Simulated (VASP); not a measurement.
MgSiP2:

```
P Si Mg
1.0
    -2.86050    2.86050    5.04750
     2.86050   -2.86050    5.04750
     2.86050    2.86050   -5.04750
P Si Mg
4 2 2
Direct
  0.14500 0.62500 0.02000
  0.87500 0.85500 0.48000
  0.60500 0.12500 0.98000
  0.37500 0.39500 0.52000
  0.75000 0.25000 0.50000
  0.00000 0.00000 0.00000
  0.25000 0.75000 0.50000
  0.50000 0.50000 0.00000
```

Base run:

| Item | Value |
| --- | --- |
| Program | VASP 6.6.1 |
| Functional | r2SCAN |
| Potentials or basis | VASP PAW PBE potentials, release 64 (P, Si, Mg) |
| Cutoff | 520 eV |
| k mesh | 8 × 8 × 8 |
| Occupations | gaussian, width 0.02 eV |
| Spin | no spin polarisation |

Its results: band gap on the k mesh 0.95 eV, indirect (least direct gap 0.98 eV).

The run is repeated on the same cell with these changes: functional from r2SCAN to TB-mBJ. What comes out?

Band gap on the k mesh 1.35 eV, indirect (least direct gap 1.47 eV).

Wall times with 8 atoms in the input: TB-mBJ band structure, 13 min; r2SCAN band structure, 23 min. They ran on 2 MPI ranks of Intel Xeon Platinum 8375C (Ice Lake). This isn't a like-for-like benchmark. The hosts were shared with other jobs, which can slow a run.
